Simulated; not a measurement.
Write the native input for the program that does the following.

| Property | Result |
| --- | --- |
| Task | band structure |
| Functional | HSE06 |
| Potentials or basis | built-in PAW |
| Cutoff | 420 eV (not typed: the program's choice for these potentials) |
| k mesh | 6 × 6 × 4 |
| Occupations | fermi-dirac, width 0.05 eV |
| Spin | no spin polarisation |
| Path | [["G", "M", "K", "G", "A", "L", "H", "A"], ["L", "M"], ["K", "H"]] |
| Points for each segment of the path | 4 |

CaH2O2 (Portlandite):

```
CELL_PARAMETERS angstrom
3.58900 0.00000 0.00000
-1.79450 3.10817 0.00000
0.00000 0.00000 4.91100
ATOMIC_POSITIONS crystal
Ca 0.00000 0.00000 0.00000
O 0.66667 0.33333 0.23410
O 0.33333 0.66667 0.76590
H 0.66667 0.33333 0.42850
H 0.33333 0.66667 0.57150
```

These files were run (other wordings do the same):

input

```
crystal:
  lattice:
    - [3.589, 0.0, 0.0]
    - [-1.7945, 3.1081651742, 0.0]
    - [0.0, 0.0, 4.911]
  atoms:
    - { symbol: Ca, position: [0.0, 0.0, 0.0] }
    - { symbol: O, position: [0.6666666667, 0.3333333333, 0.2341] }
    - { symbol: O, position: [0.3333333333, 0.6666666667, 0.7659] }
    - { symbol: H, position: [0.6666666667, 0.3333333333, 0.4285] }
    - { symbol: H, position: [0.3333333333, 0.6666666667, 0.5715] }
hamiltonian:
  xc: hse06
  pseudopotentials: { kind: paw }
kpoints:
  mp_grid: { grid: [6, 6, 4] }
  band_path:
    path:
      - [[0.0, 0.0, 0.0], [0.5, 0.0, 0.0], [0.3333333333, 0.3333333333, 0.0], [0.0, 0.0, 0.0], [0.0, 0.0, 0.5], [0.5, 0.0, 0.5], [0.3333333333, 0.3333333333, 0.5], [0.0, 0.0, 0.5]]
      - [[0.5, 0.0, 0.5], [0.5, 0.0, 0.0]]
      - [[0.3333333333, 0.3333333333, 0.0], [0.3333333333, 0.3333333333, 0.5]]
    npoints: 4
scf:
  occupations: { method: fermi_dirac, width: 0.05 }
  n_extra_bands: 12
output:
  forces: true
  stress: true
  eigenvalues: true
  fatbands: false
  write_density: true
  write_potential: true
  elf: true
  volumetric_format: npy
```

Results of the run:

* Pressure: 0.5 GPa
* Largest force: 0.289 eV/Å
* Band gap on the k mesh: 5.99 eV, direct
* Band gap along the path: 5.99 eV, direct

Caveat: the pressure holds a Pulay correction of +0.4 GPa for the finite cutoff; the PAW data sets come from PBE, with cores solved anew for the run's functional, which leaves a small shift of forces and pressure; the thresholds are loose for stress.

It took 39 s on 1 × NVIDIA H100 80GB HBM3 with 2 threads of AMD EPYC 7R13 Processor (Zen 3), on a shared host, peak memory 2.1 GiB.
